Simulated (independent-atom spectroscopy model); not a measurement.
Simulated characterisation of Ca₂InN

Density 3.915 g/cm³ (from a cell in the Crystallography Open Database); formula mass 209 g/mol; mass fractions Ca 38.4 %, In 54.9 %, N 6.7 %.

**Electron-excited X-ray lines.** Calculated thin-foil intensities (RBEB ionisation, xraylib yields and rates) for an ideal detector. Only a fixed set of main lines is modelled (Kα, Kβ; from Sc Lℓ, Lη, Lα, Lβ1-4,6,15, Lγ1-3; from Gd Mα and Mβ, which are rough), and Siegbahn partners within 80 eV are merged at their weighted mean. Lines under 0.5 % are left out.

Conditions: 100 keV beam, spectrum up to 20 keV.

```csv
energy (keV),assignment,relative intensity
0.392,"N Kα1,2",24.0
2.905,In Lℓ,1.9
3.112,In Lη,0.57
3.286,"In Lα1,2",50.6
3.487,In Lβ1,19.7
3.559,"In Lβ3,4",5.1
3.690,"Ca Kα1,2",100.0
3.714,"In Lβ2,15",5.6
3.922,In Lγ1,2.2
4.013,"Ca Kβ1,3",12.6
4.160,"In Lγ2,3",0.98
```

**X-ray fluorescence.** Calculated with the Sherman equation for a thick sample under monochromatic light: primary fluorescence only, ideal detector. Only a fixed set of main lines is modelled (Kα, Kβ; from Sc Lℓ, Lη, Lα, Lβ1-4,6,15, Lγ1-3; from Gd Mα and Mβ, which are rough), and Siegbahn partners within 80 eV are merged at their weighted mean. Lines under 1 keV or 0.3 % are left out.

Conditions: 17.479 keV photons, incidence 60°, take-off 40° from the surface.

```csv
energy (keV),assignment,relative intensity,depth (μm)
2.905,In Lℓ,0.89,3.4
3.112,In Lη,0.34,4.0
3.286,"In Lα1,2",32.4,4.6
3.487,In Lβ1,15.3,5.3
3.559,"In Lβ3,4",8.4,5.6
3.608,In Lβ6,0.30,5.8
3.690,"Ca Kα1,2",100.0,6.1
3.714,"In Lβ2,15",4.8,6.2
3.922,In Lγ1,0.91,2.8
4.013,"Ca Kβ1,3",4.6,2.2
4.160,"In Lγ2,3",0.48,1.6
```

The depth is the 1/e sampling depth of each line in this geometry.

**Photoelectron survey.** Peak areas are calculated for a homogeneous solid (computed cross sections, dipole angular factors, TPP-2M paths, tabulated binding energies of the elements, no chemical shifts). The TPP-2M gap parameter is set to 0, which shortens the paths if the solid is an insulator. Listed are full shells bound by more than 14 eV, with kinetic energy above 150 eV and area above 1 % of the strongest (a doublet is listed only if both partners pass the cuts on binding and kinetic energy, and then whole if its stronger partner passes 1 %); Auger lines and the 2s levels of N, O and F are left out, and shallow levels are bands in real solids.

Conditions: photon energy 1486.7 eV, 60° between source and analyser.

```
binding energy (eV)  assignment  relative intensity
               16.9    In 4d5/2                13.4
               17.7    In 4d3/2                 9.3
               25.4       Ca 3p                10.0
               44.3       Ca 3s                 7.2
               73.5       In 4p                24.3
              122.9       In 4s                 7.3
              346.2    Ca 2p3/2                54.3
              349.7    Ca 2p1/2                27.8
              401.6        N 1s                14.8
              438.4       Ca 2s                42.1
              443.9    In 3d5/2               100.0
              451.4    In 3d3/2                68.8
              665.3    In 3p3/2                58.7
              703.2    In 3p1/2                27.9
              827.2       In 3s                18.3
```

**Photon attenuation.** Mixture-rule values, computed from tabulated elemental coefficients (Elam et al. 2002): photoabsorption, coherent and incoherent scattering.

```
hν (keV)  μ/ρ (cm²/g)  half-value layer (mm)  photo (%)  coherent (%)  incoherent (%)
       5        680.1                0.00260       99.5           0.5             0.0
    8.81        152.9                 0.0116       98.6           1.3             0.1
      10        108.7                 0.0163       98.3           1.7             0.1
    10.2        103.0                 0.0172       98.2           1.7             0.1
      15        35.93                 0.0493       96.5           3.3             0.3
      50        6.066                  0.292       94.4           3.4             2.1
      80        1.748                   1.01       87.2           5.4             7.4
     356       0.1178                   15.0       18.1           5.1            76.7
     389       0.1094                   16.2       15.4           4.6            80.0
     511      0.08999                   19.7        9.2           3.3            87.4
```
